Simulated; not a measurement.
Runs of the program on CaS (Oldhamite). The structure is cubic, space group Fm-3m (No. 225). Conventional cell: a = 5.686 Å, b = 5.686 Å, c = 5.686 Å, α = 90.00°, β = 90.00°, γ = 90.00°. Around Ca (site symmetry m-3m) lie 6 S at 2.84 Å. S (site symmetry m-3m) has 6 Ca at 2.84 Å as nearest neighbours.

```csv
task,level,points for each segment of the path,gap on the mesh (eV),pressure (GPa),V0 of scaled cells (Å³/atom),B0 (GPa)
band structure,PBE0,4,4.10,0.3,-,-
equation of state,PBE0,-,-,-,23.11,60
equation of state,HSE06,-,-,-,(a),60
band structure,HSE06,4,(b),0.4,-,-
```

Alike in all rows: potentials or basis built-in PAW; no spin polarisation; cell as given; k mesh 6 × 6 × 6; cutoff (eV) 420; smearing fermi-dirac 0.05 eV.

Task: Fill in the values left out.

Result: (a) 23.13; (b) 3.40.

Caveats: the PAW data sets come from PBE, with cores solved anew for the run's functional, which leaves a small shift of forces and pressure (some runs); the thresholds are loose for stress (some runs); the PAW data sets were made with another functional, which shifts forces and pressure a little (some runs).

Time and hardware: 4 timed runs behind this (inputs of 2 atoms) took 35 s to 2 min of wall time each, on 2 threads of AMD EPYC 7R13 (Zen 3), plus one NVIDIA H100 GPU for 2 of the runs. The hosts were shared, and the program was a development build.
